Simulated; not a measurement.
Zn3P2 polymorphs, one row open

Computed with DFT PBE, scalar-relativistic, plane waves, PAW. Settings: cutoff 420 eV, Γ-centred meshes spaced at most about 0.3 Å⁻¹, and about 0.25 Å⁻¹ or finer for metals (2π included), Gaussian smearing. No spin polarisation.

These are static total energies at zero pressure. Rows are sorted by volume; energies count from the lowest form computed. Coordination counts P atoms around Zn (those within 1.25 times the shortest such distance or 1.15 times the sum of covalent radii; a plus sign parts nearer from farther groups; the shortest distance is added where it is long for a bond; a slash parts the counts of unlike sites). The table shows 6 of 7 forms computed.

| row | form | source | atoms | coordination | V (Å³/atom) | gap on mesh (eV) | ΔE (meV/atom) |
| --- | --- | --- | --- | --- | --- | --- | --- |
| 1 | anti-La2O3 (A sesquioxide) type, P-3m1 | invented | 5 | Zn 4/6 from 2.7 Å | 17.0 | 0 | 125 |
| 2 | P4mm | invented | 5 | Zn 2+2/1+4 | 18.5 | 0 | ? |
| 3 | Pn-3m | COD | 10 | Zn 4 | 18.6 | 0 | 186 |
| 4 | P4_2/nmc | Materials Project, matches COD | 40 | Zn 2+2/3+1 | 18.8 | 0.31 | 0 |
| 5 | P6/mmm | invented | 5 | Zn 4 | 23.7 | 0 | 382 |
| 6 | R-3m | invented | 5 | Zn 2 | 24.3 | 1.53 | 220 |

The cell of row 2:

```
Zn P
1.0
     3.89850    0.00000    0.00000
     0.00000    3.89850    0.00000
     0.00000    0.00000    6.08589
Zn P
3 2
Direct
  0.00000 0.50000 0.46117
  0.50000 0.00000 0.46117
  0.50000 0.50000 0.85583
  0.00000 0.00000 0.74237
  0.50000 0.50000 0.23900
```

Task: Estimate the missing energy, and say where the row ranks.

Result: 188 meV/atom, which puts it level, within the accuracy, with row 3 and below row 6. Counting P atoms around Zn, row 2 has Zn 2+2/1+4 and the lowest form (row 4) has Zn 2+2/3+1.

The lowest form is a structure that the Crystallography Open Database (COD) lists.

The k mesh leaves some 4 meV/atom of noise in the energy of each metallic cell. Weakly bound directions are ill-defined at this level, which has no dispersion term (R-3m), and this can change margins and order among such cells. Kohn–Sham gaps at this level usually fall short of measured ones. The zero gap of Pn-3m, P6/mmm may come from the functional, which often closes small gaps. Cells relaxed within their symmetry can be saddle points. Some candidate types were left out of the draw beforehand, so a known form may be missing.
